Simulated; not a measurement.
Cu$_{2}$Sb as a strained film

Method: DFT PBEsol, scalar-relativistic, plane waves, PAW. Settings: 420 eV cutoff, 10×10×6 k-mesh, Gaussian smearing of 0.10 eV, no spin polarisation.

The relaxed crystal:

```
Cu Sb
1.0
     3.95762    0.00000    0.00000
     0.00000    3.95762    0.00000
     0.00000    0.00000    6.04237
Cu Sb
4 2
Direct
  0.00000 0.00000 0.00000
  0.50000 0.50000 0.00000
  0.00000 0.50000 0.26404
  0.50000 0.00000 0.73596
  0.00000 0.50000 0.69754
  0.50000 0.00000 0.30246
```

The a-b plane is strained alike in both directions, as on a substrate, while c and the atoms relax within the symmetry that the strain leaves. Stress is positive in compression; energies are free energies at the smearing used, per atom. In a metal the modulus and the response of c depend on the k mesh and the smearing, and in simple metals such as Al they can be off by tens of per cent.

```tsv
strain (%)	c (Å)	σ in plane (GPa)	ΔE (meV/atom)
-4.5	6.3494	7.16	31.22
-3.0	6.2294	4.78	13.54
-1.5	6.1328	2.22	3.22
+0.0	6.0424	0.01	0.00
+1.5	5.9627	-2.11	3.17
+3.0	5.8739	-3.55	11.90
+4.5	5.7737	-4.28	23.36
```

Task: Get the biaxial modulus twice, from the stresses and from the energies of the innermost pair.

Result: From stress: M = −Δσ/Δε = (2.22 − (-2.11)) / 0.030 = 144 GPa. Two in-plane directions each store σε/2, so the energy density is Mε²: M = (mean ΔE)/(V ε²) = 3.19 meV / (15.773 Å³ × 0.015²) × 0.16022 GPa Å³/meV = 144 GPa. The two agree.

Task: How well does Mε², with M from the stresses, predict the outermost points?

Result: 28.8 meV predicted against 31.2 computed at -4.5 %; 28.8 meV predicted against 23.4 computed at +4.5 %. Compression costs more than stretching, the usual sign of bonds that stiffen as they shorten.

Task: How does c respond, and up to what thickness can a film with 1 % or 2 % misfit stay coherent on a thick substrate?

Result: c answers with ε_c = −0.94 ε. In an isotropic solid that ratio is 2ν/(1 − ν), so ν = r/(2 + r) = 0.32. A film of thickness h stores Mε²h per area, 14.4 mJ/m² per nm at 1 %. The Matthews–Blakeslee balance for pure edge misfit dislocations, h = b/(8πf(1 + ν)) × (ln(h/b) + 1), with b taken as the in-plane vector a = 3.96 Å, solved by iteration, gives 3.9 nm at f = 1 % and 1.3 nm at 2 %. This is an isotropic estimate in which the moduli cancel; the real Burgers vector, glide system, anisotropy and slow kinetics can shift it by a factor of a few, mostly upward.

Wall time of the runs with 6 atoms in the input, where recorded: PBEsol single point, 37 s; PBEsol cell relaxation (6 runs), 3.7 to 5 min each. They ran on one thread of Arm Neoverse V1. Launch command: `dft run input.yaml --threads 1 --pin off --max-ram 2560MiB --backend cpu --events-out ev --progress --plain --runs-dir out`. Each time covers all that its run computed. The hosts were shared, so the times are rough. The program was a development build.
